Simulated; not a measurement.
# RbO: band masses and rigid-band transport (computed with an electronic-structure code)

Space group Immm (No. 71), 4 atoms in the cell of the first input below: a = 5.086 Å, b = 5.086 Å, c = 5.086 Å, α = 131.18°, β = 107.91°, γ = 91.95°.

The structure is a measured one, not always of the ambient phase, with its volume kept and shape and atoms relaxed (pressure -0.8 GPa with this functional, without spin–orbit coupling). Functional: PBEsol.

Spin–orbit coupling is left out. Kohn–Sham gap between the band edges found on a fine mesh: 1.76 eV.

Levels at points 0.012 Å⁻¹ about the band edges give the masses:

```yaml
crystal:
  lattice:
    - [-2.1017509319, 2.9924351968, 3.5342901506]
    - [2.1017509319, -2.9924351968, 3.5342901506]
    - [2.1017509319, 2.9924351968, -3.5342901506]
  atoms:
    - { symbol: Rb, position: [0.2594546231, 0.2594546231, 0.0] }
    - { symbol: Rb, position: [0.7405453769, 0.7405453769, 0.0] }
    - { symbol: O, position: [0.6250059303, 0.0, 0.6250059303] }
    - { symbol: O, position: [0.3749940697, 0.0, 0.3749940697] }
basis:
  ecutwfc: 420
  ecutrho_ratio: 4
kpoints:
  mp_grid: { grid: [10, 10, 10] }
hamiltonian:
  xc: pbesol
scf:
  occupations: { method: gaussian, width: 0.05 }
output:
  forces: true
  stress: true
  eigenvalues: true
  eigenstates:
    kpoints:
      - [0.0, 0.0, 0.0]
      - [-0.004014049, 0.004014049, 0.004014049]
      - [0.004014049, -0.004014049, -0.004014049]
      - [0.00571513, -0.00571513, 0.00571513]
      - [-0.00571513, 0.00571513, -0.00571513]
      - [0.006749997, 0.006749997, -0.006749997]
      - [-0.006749997, -0.006749997, 0.006749997]
      - [0.001202846, -0.001202846, 0.006879568]
      - [-0.001202846, 0.001202846, -0.006879568]
      - [0.001934608, 0.00761133, -0.001934608]
      - [-0.001934608, -0.00761133, 0.001934608]
      - [0.008814176, 0.000731761, -0.000731761]
      - [-0.008814176, -0.000731761, 0.000731761]
      - [0.004879233, 0.002914993, 0.001720031]
      - [-0.004879233, -0.002914993, -0.001720031]
      - [0.126484059, -0.126483218, 0.126479829]
      - [0.12247001, -0.12246917, 0.130493878]
      - [0.130498107, -0.130497267, 0.12246578]
      - [0.132199189, -0.132198349, 0.132194959]
      - [0.120768928, -0.120768088, 0.120764699]
      - [0.133234055, -0.119733221, 0.119729832]
      - [0.119734062, -0.133233215, 0.133229826]
      - [0.127686905, -0.127686065, 0.133359397]
      - [0.125281212, -0.125280372, 0.119600261]
      - [0.128418666, -0.118871889, 0.124545221]
      - [0.124549451, -0.134094548, 0.128414437]
      - [0.135298234, -0.125751457, 0.125748068]
      - [0.117669883, -0.12721498, 0.12721159]
      - [0.131363291, -0.123568226, 0.12819986]
      - [0.121604826, -0.129398211, 0.124759798]
    de_dk: true
    e_range: [-1.486117401664, 1.481321383122]
```

```bash
dft run input.yaml --threads 4 --pin off --max-ram 9216MiB --backend cpu --events-out ev --progress --plain --runs-dir out
```

Time: 6 s on 4 threads of Arm Neoverse V1 (shared host), peak memory 0.51 GiB.

Edges at k = (0.000, 0.000, 0.000) and (0.126, -0.126, 0.126); masses in electron masses along fixed Cartesian directions (which need not be the axes of a valley), negative for hole-like bands, for at most the three nearest levels of the same spin at these k-points, within 0.3 eV:

```tsv
edge	band	from the edge (meV)	degeneracy	x	y	z	111
conduction	1	0	1	0.597	0.990	0.571	0.675
```

These curvatures agree with the slopes at the same points. They hold at the edge alone, and further out the bands need not be parabolic.

Masses are left out for the valence bands: curvatures from levels and from slopes, or those of degenerate partners, don't bear each other out.

The states of the whole zone with their velocity products:

```yaml
crystal:
  lattice:
    - [-2.1017509319, 2.9924351968, 3.5342901506]
    - [2.1017509319, -2.9924351968, 3.5342901506]
    - [2.1017509319, 2.9924351968, -3.5342901506]
  atoms:
    - { symbol: Rb, position: [0.2594546231, 0.2594546231, 0.0] }
    - { symbol: Rb, position: [0.7405453769, 0.7405453769, 0.0] }
    - { symbol: O, position: [0.6250059303, 0.0, 0.6250059303] }
    - { symbol: O, position: [0.3749940697, 0.0, 0.3749940697] }
basis:
  ecutwfc: 420
  ecutrho_ratio: 4
kpoints:
  mp_grid: { grid: [10, 10, 10] }
hamiltonian:
  xc: pbesol
scf:
  occupations: { method: gaussian, width: 0.05 }
output:
  forces: true
  stress: true
  eigenvalues: true
  states_by_energy: { minimum_broadening: 0.05 }
```

```bash
dft run input.yaml --threads 4 --pin off --max-ram 9216MiB --backend cpu --events-out ev --progress --plain --runs-dir out
```

Time: 12 min on 4 threads of Arm Neoverse V1 (shared host), peak memory 1.7 GiB.

From that table, at a constant relaxation time τ with Fermi–Dirac weights and rigid bands:

```csv
T (K),doping (cm⁻³),μ − E_F (eV),σ_xx/τ (10²⁰/Ω m s),S_xx (μV/K),Lorenz (10⁻⁸ V²/K²),"ħω_p,xx (eV)"
600,n 1e19,0.764,0.00445,-407,1.77,0.148
600,p 1e19,-0.697,0.000636,535,2.00,0.056
600,n 1e20,0.900,0.0441,-215,1.82,0.464
600,p 1e20,-0.820,0.00629,339,2.02,0.176
600,n 1e21,1.166,0.394,-62,2.17,1.388
600,p 1e21,-0.969,0.057,167,2.18,0.528
```

A solid of this composition melts, sublimes or decomposes by about 845 K (handbook value), so the run's rows at 900 K, above that, are left out.

Q: Which of the dopings listed at 600 K has the largest power factor S²σ/τ along x?

A: n 1e19: 0.74, p 1e19: 0.18, n 1e20: 2, p 1e20: 0.72, n 1e21: 1.5, p 1e21: 1.6 (10¹¹ W/m K² s), so n 1e20 cm⁻³, if τ is the same for all.

Caveats: changes of phase at these temperatures weren't checked; no scattering is computed, and the gap isn't corrected.

RbO is rubidium peroxide, built of Rb⁺ and O₂²⁻ units, and this bonding accounts for the contrast between carriers. The upper valence states derive from filled O–O π* orbitals, which overlap only weakly between neighbouring dimers. Holes therefore have lower σ/τ along x than electrons at every doping listed, but a larger Seebeck coefficient. The conduction edge is much more dispersive, which suggests an admixture of diffuse Rb s states rather than a purely O–O σ* band; its mass is largest along y, the dimer axis.

The electron power factor peaks at n 1e20 because at higher doping the chemical potential moves into the band and the loss in Seebeck coefficient outweighs the gain in conductivity. For holes it is still rising at p 1e21, where it slightly exceeds the electron value, so the advantage of electrons doesn't hold throughout. Rigid bands can't show whether added carriers stay delocalised: a hole may self-trap on one dimer as a superoxide-like unit, and an electron may do so by stretching an O–O bond, leaving hopping rather than band transport.
